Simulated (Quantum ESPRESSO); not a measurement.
**CuWO4 under changes of volume**

One of the cells (11.017 Å³/atom); the others are scaled copies at fixed shape and fractional positions:

```
CELL_PARAMETERS angstrom
4.69640 0.00000 0.00000
0.20748 4.86918 0.00000
0.73154 0.13478 5.78104
ATOMIC_POSITIONS crystal
W 0.98340 0.26700 0.82550
W 0.01660 0.73300 0.17450
Cu 0.50380 0.23620 0.33790
Cu 0.49620 0.76380 0.66210
O 0.21550 0.05120 0.09640
O 0.78450 0.94880 0.90360
O 0.27070 0.09560 0.61410
O 0.72930 0.90440 0.38590
O 0.77570 0.43240 0.12310
O 0.22430 0.56760 0.87690
O 0.75190 0.41710 0.64440
O 0.24810 0.58290 0.35560
```

- Program: Quantum ESPRESSO 7.5
- Functional: LDA
- Potentials or basis: GBRV 1.5 LDA
- Cutoff: 762 eV
- Density cutoff: 6095 eV
- k mesh: 3 × 3 × 3
- Occupations: fermi-dirac, width 0.05 eV
- Spin: no spin polarisation

```tsv
volume (Å³/atom)	energy over the lowest point (meV/atom)	pressure (GPa)
10.356	19.05	12.9
10.576	5.38	6.5
10.796	0.00	0.8
11.017	2.08	-4.3
11.237	?	?
11.457	25.43	-12.9
11.678	45.37	-16.5
```

**Question.** What does the run at 11.237 Å³/atom give?

**Answer.** Energy over the lowest point 10.80 meV/atom; pressure -8.8 GPa.

Worked out: A Birch-Murnaghan fit of order 3 (a polynomial in V^(-2/3)) to the other rows has its minimum at 10.84 Å³/atom with B0 = V·E''(V) = 260 GPa and B' = 4.7 at fixed shape and positions, which overstates the stiffness. It gives 10.81 meV/atom at 11.237 Å³/atom, against the run's 10.80, and -dE/dV = -8.6 GPa, against -8.8.

Energies are extrapolated to zero smearing.

Caveats: all runs use coarse meshes; the run has no spin polarisation.

Cost: 7 timed runs behind this (LDA single point; inputs of 12 atoms) took 2.6 to 3.2 min of wall time each (median 2.9 min), on 2 MPI ranks of Intel Xeon Platinum 8375C (Ice Lake). Launch command: `OMP_NUM_THREADS=1 mpirun -n 2 pw.x -nk 2 -in pw.in > pw.out`. The hosts were shared with other jobs.
